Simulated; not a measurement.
# Ionic part of the dielectric constant of MgH₂O₂ at 15 GPa, mode by mode

All numbers below come from DFT LDA, scalar-relativistic, plane waves, PAW. Plane waves to 420 eV; Γ-centred k mesh 9×9×6; fixed occupations. No spin polarisation. Phonons by linear response, acoustic sum rule imposed.

The structure is trigonal, space group P-3m1 (No. 164). Conventional cell: a = 2.979 Å, b = 2.979 Å, c = 4.172 Å, α = 90.00°, β = 90.00°, γ = 120.00°. Mg (site symmetry -3m) has 6 O at 2.00 Å as nearest neighbours. Around H (site symmetry 3m) lie 1 O at 0.98 Å. O (site symmetry 3m) is surrounded by 1 H at 0.98 Å.

The crystal is built of layers and no dispersion correction was added, so the binding between them is poorly described, and with it their spacing and whatever depends on it. Other phases may be more stable at this pressure.

The primitive cell has V = 32.06 Å³ and ε∞,zz = 2.842. Each polar mode adds Δε = (4.92064×10⁷/V)·S/ν² along z, with S its oscillator strength in e²/amu, ν in cm⁻¹ and V in Å³.

Problem. From these modes, find each Δε and ε0,zz.
```csv
ν (cm⁻¹),S_zz (e²/amu)
535.6,0.3206
3635.4,0.8831
```

Solution.
```json
{"ν (cm⁻¹)": "535.6", "Δε": "1.72"}
{"ν (cm⁻¹)": "3635.4", "Δε": "0.10"}
```

The sum is 1.818, so ε0,zz = 4.66; the run's tensor has 4.66.

Problem. Where do the longitudinal modes lie for a wave vector along z?

Solution. At 674, 3701 cm⁻¹. The Lyddane–Sachs–Teller product Π(ν_LO/ν_TO)² = 1.64 matches ε0/ε∞ = 1.64.

Cost: 1 run of about 1.7 core-minutes, on Arm Neoverse N1 (shared hosts).

The ionic response along z comes almost entirely from the mode at 535.6 cm⁻¹, although the mode at 3635.4 cm⁻¹ has the larger oscillator strength. The lower mode is essentially Mg moving against rigid hydroxide units, the upper one the out-of-phase O–H stretch of the two hydroxides, one bond lengthening as the other shortens. Light hydrogen gives the stretch its large strength, since the squared mode charge is divided by a small effective mass. The static contribution, however, also scales inversely with the squared frequency, so the stiff covalent O–H bond yields little to a static field, while the softer, largely ionic Mg–hydroxide sublattice motion polarises readily. The same contrast shows in the longitudinal modes: the lattice vibration shifts strongly, to 674 cm⁻¹, and the stretch only modestly, to 3701 cm⁻¹, because a given change in squared frequency moves a high-lying mode less. Even so, the electronic part remains the larger share of ε0,zz. The in-plane response involves polar modes of different symmetry, so the dielectric anisotropy cannot be inferred from these two.
